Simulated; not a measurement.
Space group R3m:H (No. 160). a = 6.287 Å, b = 6.287 Å, c = 5.943 Å, α = 90.00°, β = 90.00°, γ = 120.00°
```
atom site symmetry x y z
   C    3a        3m  0.0000  0.0000  0.2501
   S    3a        3m  0.6667  0.3333  0.3213
   O    3a        3m  0.0000  0.0000  0.4451
```

Equation of state of this CSO structure (not necessarily the ground state), with shape and atoms relaxed at each volume where symmetry leaves them free. All numbers below come from DFT r2SCAN, scalar-relativistic, plane waves, PAW.

Cutoff 500 eV; k points 6×6×6 on the computed 3-atom cell (Γ-centred); Gaussian smearing, width 0.02 eV; no spin polarisation.

```csv
V (Å³/atom),E − E(largest V) (meV/atom),P (GPa),gap on mesh (eV)
21.266,0.19,0.30,5.18
21.945,-0.69,0.12,5.23
22.623,-0.93,-0.01,5.29
23.302,-0.66,-0.11,5.33
23.981,0.00,-0.19,5.37
```

Problem. Fit a third-order Birch–Murnaghan equation to E(V).

Solution. V0 = 22.57 Å³/atom, B0 = 4 GPa, B0' = 7.8.

The cell holds molecules, and where no dispersion correction was added their binding is poorly described.

Cost: 5 runs of about 8.4 core-minutes in all, on Arm Neoverse V1 (shared hosts).